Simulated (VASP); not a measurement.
# ZrC: X-ray absorption at a core edge

ZrC, Fm-3m (no. 225), 54 atoms in the cell. PBE, X-ray absorption, initial state without a core hole; PAW potentials C_GW, Zr_sv_GW (PBE set).

Element with the hole: C; Shell: 1s; Excited electron: none; Cell repeated: 3 × 3 × 3.

## Input

INCAR:
```
SYSTEM = ZrC
GGA      = PE             ! functional
PREC     = Normal         ! precision mode
ENCUT    = 450            ! plane-wave cutoff, eV
EDIFF    = 1E-5           ! SCF threshold, eV
LREAL    = Auto         
LASPH    = .TRUE.         ! aspherical terms in the spheres
ALGO     = Normal         ! electronic algorithm
NELM     = 120            ! most SCF steps
LWAVE    = .FALSE.        ! write WAVECAR
LCHARG   = .FALSE.        ! write CHGCAR
ISMEAR   = 0              ! smearing method
SIGMA    = 0.1            ! smearing width, eV
ICORELEVEL= 1            
CLNT     = 1            
CLN      = 1            
CLL      = 0            
CLZ      = 1            
CH_LSPEC = .TRUE.       
CH_SIGMA = 0.3          
CH_NEDOS = 2000         
CH_AMPLIFICATION= 540.0        
NBANDS   = 570            ! bands
```

KPOINTS:
```
k-points
0
Gamma
  2 2 2
```

POSCAR:
```
ZrC
1.0
    0.0000000000      7.0950000000      7.0950000000
    7.0950000000      0.0000000000      7.0950000000
    7.0950000000      7.0950000000      0.0000000000
C C Zr
1 26 27
Direct
    0.0000000000      0.0000000000      0.0000000000
    0.0000000000      0.0000000000      0.3333333333
    0.0000000000      0.0000000000      0.6666666667
    0.0000000000      0.3333333333      0.0000000000
    0.0000000000      0.3333333333      0.3333333333
    0.0000000000      0.3333333333      0.6666666667
    0.0000000000      0.6666666667      0.0000000000
    0.0000000000      0.6666666667      0.3333333333
    0.0000000000      0.6666666667      0.6666666667
    0.3333333333      0.0000000000      0.0000000000
    0.3333333333      0.0000000000      0.3333333333
    0.3333333333      0.0000000000      0.6666666667
    0.3333333333      0.3333333333      0.0000000000
    0.3333333333      0.3333333333      0.3333333333
    0.3333333333      0.3333333333      0.6666666667
    0.3333333333      0.6666666667      0.0000000000
    0.3333333333      0.6666666667      0.3333333333
    0.3333333333      0.6666666667      0.6666666667
    0.6666666667      0.0000000000      0.0000000000
    0.6666666667      0.0000000000      0.3333333333
    0.6666666667      0.0000000000      0.6666666667
    0.6666666667      0.3333333333      0.0000000000
    0.6666666667      0.3333333333      0.3333333333
    0.6666666667      0.3333333333      0.6666666667
    0.6666666667      0.6666666667      0.0000000000
    0.6666666667      0.6666666667      0.3333333333
    0.6666666667      0.6666666667      0.6666666667
    0.1666666667      0.1666666667      0.1666666667
    0.1666666667      0.1666666667      0.5000000000
    0.1666666667      0.1666666667      0.8333333333
    0.1666666667      0.5000000000      0.1666666667
    0.1666666667      0.5000000000      0.5000000000
    0.1666666667      0.5000000000      0.8333333333
    0.1666666667      0.8333333333      0.1666666667
    0.1666666667      0.8333333333      0.5000000000
    0.1666666667      0.8333333333      0.8333333333
    0.5000000000      0.1666666667      0.1666666667
    0.5000000000      0.1666666667      0.5000000000
    0.5000000000      0.1666666667      0.8333333333
    0.5000000000      0.5000000000      0.1666666667
    0.5000000000      0.5000000000      0.5000000000
    0.5000000000      0.5000000000      0.8333333333
    0.5000000000      0.8333333333      0.1666666667
    0.5000000000      0.8333333333      0.5000000000
    0.5000000000      0.8333333333      0.8333333333
    0.8333333333      0.1666666667      0.1666666667
    0.8333333333      0.1666666667      0.5000000000
    0.8333333333      0.1666666667      0.8333333333
    0.8333333333      0.5000000000      0.1666666667
    0.8333333333      0.5000000000      0.5000000000
    0.8333333333      0.5000000000      0.8333333333
    0.8333333333      0.8333333333      0.1666666667
    0.8333333333      0.8333333333      0.5000000000
    0.8333333333      0.8333333333      0.8333333333
```

Commands:
```
cat potpaw_PBE.64/C_GW/POTCAR potpaw_PBE.64/C_GW/POTCAR potpaw_PBE.64/Zr_sv_GW/POTCAR > POTCAR
mpirun -np 4 vasp_std > vasp.out
```

## Result

- Onset on the program's own scale (eV): 283.1
- Main peak above the onset (eV): 13.2

Peaks of the broadened spectrum:

| Above the onset (eV) | Height relative to the largest peak |
|---|---|
| 3.1 | 0.53 |
| 4.7 | 0.79 |
| 7.9 | 0.71 |
| 10.0 | 0.80 |
| 13.2 | 1.00 |
| 19.1 | 0.21 |

Spectrum, largest value 1:

| Energy from the onset (eV) | Intensity |
|---|---|
| -3 | 0.00 |
| -2 | 0.01 |
| -1 | 0.08 |
| 0 | 0.26 |
| 1 | 0.34 |
| 2 | 0.39 |
| 3 | 0.53 |
| 4 | 0.61 |
| 5 | 0.76 |
| 6 | 0.36 |
| 7 | 0.49 |
| 8 | 0.71 |
| 9 | 0.64 |
| 10 | 0.80 |
| 11 | 0.67 |
| 12 | 0.64 |
| 13 | 0.97 |
| 14 | 0.72 |
| 15 | 0.37 |
| 16 | 0.33 |
| 17 | 0.22 |
| 18 | 0.13 |
| 19 | 0.21 |
| 20 | 0.15 |

The onset is where the spectrum, broadened by 0.6 eV, first reaches half the height of its first peak; its absolute energy rests on the level of a frozen core, so only differences between like runs count.

VASP 6.6.1 took 291 s on 4 cores (Intel Xeon 6975P-C (Granite Rapids)), a shared host.
